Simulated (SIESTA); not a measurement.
B2W under changes of volume

One of the cells (8.191 Å³/atom); the others are scaled copies at fixed shape and fractional positions:

```
W B
1.0
     3.04000    0.00000    0.00000
    -1.52000    2.63272    0.00000
     0.00000    0.00000    3.07020
W B
1 2
Direct
  0.00000 0.00000 0.00000
  0.66667 0.33333 0.50000
  0.33333 0.66667 0.50000
```

- Program: SIESTA 5.4.2
- Functional: PBEsol
- Potentials or basis: PseudoDojo 0.4 standard (PBEsol files)
- Basis: DZP (energy shift 0.003 Ry; two zetas on semicore shells)
- Grid cutoff: 800 Ry
- Energy shift: 0.003 Ry
- k mesh: 10 × 10 × 9
- Occupations: fermi-dirac, width 0.05 eV
- Spin: no spin polarisation

| volume (Å³/atom) | energy over the lowest point (meV/atom) | pressure (GPa) |
| --- | --- | --- |
| 7.548 | 224.55 | 69.3 |
| 7.709 | 161.26 | 57.2 |
| 7.870 | 109.55 | 46.2 |
| 8.191 | 37.15 | 26.8 |
| 8.351 | ? | ? |
| 8.512 | 0.00 | 10.9 |

Question: What does the run at 8.351 Å³/atom give?

Answer: Energy over the lowest point 14.58 meV/atom; pressure 18.5 GPa.

Worked out: A Birch-Murnaghan fit of order 3 (a polynomial in V^(-2/3)) to the other rows has its minimum at 8.76 Å³/atom, just outside them, with B0 = V·E''(V) = 350 GPa and B' = 3.8 at fixed shape and positions, which overstates the stiffness. It gives 14.61 meV/atom at 8.351 Å³/atom, against the run's 14.58, and -dE/dV = 18.4 GPa, against 18.5.

Energies are extrapolated to zero smearing.

Caveats: short orbitals over semicore shells can move pressures by several GPa; the basis of atomic orbitals isn't converged, which shifts pressures, moduli and gaps; the cell as given lies far from equilibrium (some runs).

Cost: 6 timed runs behind this (PBEsol single point; inputs of 3 atoms) took 2.4 to 3 min of wall time each (median 2.7 min), on one thread of Arm Neoverse V2. Launch command of the longest: `siesta B2W.fdf > B2W.out 2>&1`. The hosts were shared with other jobs, which can slow a run.
